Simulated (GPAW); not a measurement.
Runs of GPAW 26.7.0 on TaF3. The structure is cubic, space group Pm-3m (No. 221). The conventional cell has a = 3.901 Å, b = 3.901 Å, c = 3.901 Å, α = 90.00°, β = 90.00°, γ = 90.00°. Around Ta (site symmetry m-3m) lie 6 F at 1.95 Å. Around F (site symmetry 4/mmm) lie 2 Ta at 1.95 Å. 

| level | potentials or basis | eigensolver | gap on the mesh (eV) | pressure (GPa) | relaxed volume (Å³/atom) |
| --- | --- | --- | --- | --- | --- |
| r2SCAN | GPAW PAW data sets (gpaw-data 1.2.1), pw | - | none | 0.0 | 16.91 |
| revPBE | the program's PAW data sets (release 1.2.1) made for this functional, pw | - | none | 0.0 | (a) |
| RPBE | the program's PAW data sets (release 1.2.1) made for this functional, pw | - | none | 0.0 | (b) |
| PBEsol | PAW data sets generated in the run's folder for this functional, pw | - | none | 0.0 | 16.74 |
| BLYP | PAW data sets generated in the run's folder for this functional, pw | davidson | none | 0.0 | 17.59 |
| RPBE+D4 | the program's PAW data sets (release 1.2.1) made for this functional, pw | - | none | 0.0 | 17.59 |
| RPBE+D3(BJ) | the program's PAW data sets (release 1.2.1) made for this functional, pw | - | none | 0.0 | 17.15 |

Alike in all rows: task relaxation of cell and atoms; no spin polarisation; cell relaxed; k mesh 5 × 5 × 5; cutoff (eV) 800; smearing fermi-dirac 0.05 eV.

Question: Fill in the values left out.

Answer: (a) 17.74; (b) 17.86.

Caveats: the real-space grid changes only in steps as the cell moves; the volume moved by over 15 % at a fixed basis, so the end points are rough (some runs); pairwise dispersion overbinds metals, which lowers pressure and volume (some runs); the PAW data sets were made with another functional, which shifts forces and pressure a little (some runs).

A k mesh can miss the band edges, and the runs leave out spin-orbit coupling on Ta.

A gap of «none» marks a metal or a gap under the smearing width.

Wall time of the runs with 4 atoms in the input: RPBE+D3(BJ) cell relaxation, 76 s; revPBE cell relaxation, 76 s; BLYP cell relaxation, 78 s; PBEsol cell relaxation, 78 s; RPBE+D4 cell relaxation, 79 s; RPBE cell relaxation, 80 s; r2SCAN cell relaxation, 5.2 min. They ran on one thread of Arm Neoverse V2. The times give a sense of scale, and aren't a controlled comparison. The hosts were shared with other jobs, which can slow a run.
